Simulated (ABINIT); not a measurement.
The system is ZrO2.

```
Zr O
1.0
     0.00000    2.54507    2.54507
     2.54507    0.00000    2.54507
     2.54507    2.54507    0.00000
Zr O
1 2
Direct
  0.00000 0.00000 0.00000
  0.75000 0.75000 0.75000
  0.25000 0.25000 0.25000
```

Measurements of this composition are mostly on another form, of space group No. 14.

Base run:

* Program: ABINIT 10.8.3 (patched build)
* Functional: PBE
* Potentials or basis: SPMS NC PBE v1.0
* Cutoff: 1088 eV
* k mesh: 9 × 9 × 9
* Occupations: fermi-dirac, width 0.05 eV
* Spin: no spin polarisation

Its results: band gap on the k mesh 3.39 eV, indirect (least direct gap 3.88 eV); pressure 4.4 GPa.

Q: The run is repeated on the same cell with these changes: potentials or basis from SPMS NC PBE v1.0 to PseudoDojo NC SR PBE v0.5 standard; cutoff from 1088 eV to 1143 eV. What comes out?

A: Band gap on the k mesh 3.42 eV, indirect (least direct gap 3.90 eV); pressure 3.3 GPa.

Caveats: an odd mesh through Γ misses points on the zone boundary, where band edges often lie.

Timing: of two timed runs behind this (PBE single point; inputs of 3 atoms), the shorter took 52 s of wall time and the longer 56 s, on one thread of Arm Neoverse V2. Launch command: `abinit run.abi > log 2>&1`. The hosts were shared with other jobs, which can slow a run.
